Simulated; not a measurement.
Runs of the program on YNiC2. It takes space group Amm2 (No. 38, orthorhombic). The conventional cell has a = 3.611 Å, b = 4.486 Å, c = 5.982 Å, α = 90.00°, β = 90.00°, γ = 90.00°. Around Y (site symmetry mm2) lie 8 C at 2.64 to 2.67 Å and 6 Ni at 2.95 Å. Around Ni (site symmetry mm2) lie 4 C at 1.93 to 1.98 Å. C (site symmetry m) is surrounded by 1 C at 1.37 Å. The cell is a database's computed one.

```csv
task,level,cell,cutoff (eV),smearing,points for each segment of the path,gap on the mesh (eV),pressure (GPa),moment (μB),relaxed volume (Å³/atom),largest force (eV/Å)
band structure,r2SCAN,as given,500,fermi-dirac 0.05 eV,14,none,-0.2,0.00,-,0.11
relaxation of cell and atoms,revPBE,relaxed,420,fermi-dirac 0.05 eV,-,-,0.0,0.00,(b),-
relaxation of cell and atoms,RPBE,relaxed,420,fermi-dirac 0.05 eV,-,-,0.0,0.00,(d),-
band structure,revPBE,as given,420,fermi-dirac 0.05 eV,14,none,(a),0.00,-,0.16
single point,PBE,as given,420,gaussian 0.012 eV,-,none,2.1,0.00,-,0.06
band structure,BLYP,as given,420,fermi-dirac 0.05 eV,14,none,(c),0.00,-,0.28
relaxation of cell and atoms,BLYP,relaxed,420,fermi-dirac 0.05 eV,-,none,0.0,0.00,12.76,-
```

Alike in all rows: potentials or basis built-in PAW; spin collinear, ferromagnetic start; k mesh 7 × 8 × 8.

Task: Fill in the values left out.

Result: (a) 4.9; (b) 12.44; (c) 8.2; (d) 12.52.

Caveats: the starting moments weren't kept; the PAW data sets come from PBE, with cores solved anew for the run's functional, which leaves a small shift of forces and pressure (some runs); the plane-wave basis is chosen anew once the cell has moved, so the energies of steps on either side of that aren't comparable (some runs); the magnetic or orbital state may not be the lowest (some runs).

A k mesh can miss the band edges, and the runs leave out spin-orbit coupling on Y.

A gap of «none» marks a metal or a gap under the smearing width.

Wall time of the runs with 4 atoms in the input: revPBE band structure, 25 s on 2 threads; BLYP band structure, 29 s on 2 threads; PBE single point, 29 s on one thread; revPBE cell relaxation, 71 s on 2 threads; RPBE cell relaxation, 90 s on 2 threads; BLYP cell relaxation, 98 s on 2 threads; r2SCAN band structure, 2.4 min on one thread. They ran on various Intel Xeon processors. This isn't a like-for-like benchmark. The hosts were shared, so the times are rough. The program was a development build.
